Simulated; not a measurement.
## How long does this run take?

```yaml
crystal:
  lattice:
    - [3.4573029082, -5.9505584054, 0.0]
    - [3.4573029082, 5.9505584054, 0.0]
    - [-2.3346131869, 0.0, 7.1230935335]
  atoms:
    - { symbol: Ca, position: [0.5, 0.5, 0.5] }
    - { symbol: Ca, position: [0.82461951, 0.17538049, 0.5] }
    - { symbol: Ca, position: [0.17538049, 0.82461951, 0.5] }
    - { symbol: Ca, position: [0.33463594, 0.66536406, 0.0] }
    - { symbol: Ca, position: [0.66536406, 0.33463594, 0.0] }
    - { symbol: P, position: [0.22067446, 0.22067446, 0.75790529] }
    - { symbol: P, position: [0.77932554, 0.77932554, 0.24209471] }
    - { symbol: P, position: [0.61720267, 0.92116595, 0.76034096] }
    - { symbol: P, position: [0.07883405, 0.38279733, 0.23965904] }
    - { symbol: P, position: [0.38279733, 0.07883405, 0.23965904] }
    - { symbol: P, position: [0.92116595, 0.61720267, 0.76034096] }
    - { symbol: P, position: [0.9477616, 0.9477616, 0.83698779] }
    - { symbol: P, position: [0.0522384, 0.0522384, 0.16301221] }
kpoints:
  mp_grid: { grid: [6, 6, 5] }
scf:
  occupations: { method: fermi_dirac, width: 0.05 }
hamiltonian:
  xc: pbe
  pseudopotentials: { kind: paw }
output:
  forces: true
  stress: true
  populations: true
  efg: { quadrupole_moments_barn: { Ca: -0.0408 }, contact_densities: true }
```

```sh
dft run input.yaml --threads 1 --pin off --max-ram 2560MiB --backend cpu --events-out ev --progress --plain --runs-dir out
```

It runs on 1 thread of Arm Neoverse V1 (aarch64; 8 cores open to the job, memory cap 2.5 GiB, no GPU), a shared host with a load of 0.6 a core.

**Question.** How much time and memory should be set aside?

**Answer.** About 90 s of wall time (91 s of CPU time) and 0.89 GiB. The run holds 90 valence electrons in 58 bands, about 5769 plane waves a k-point and 55 irreducible k-points, and took 7 SCF iterations. Times on a shared host vary by tens of per cent.
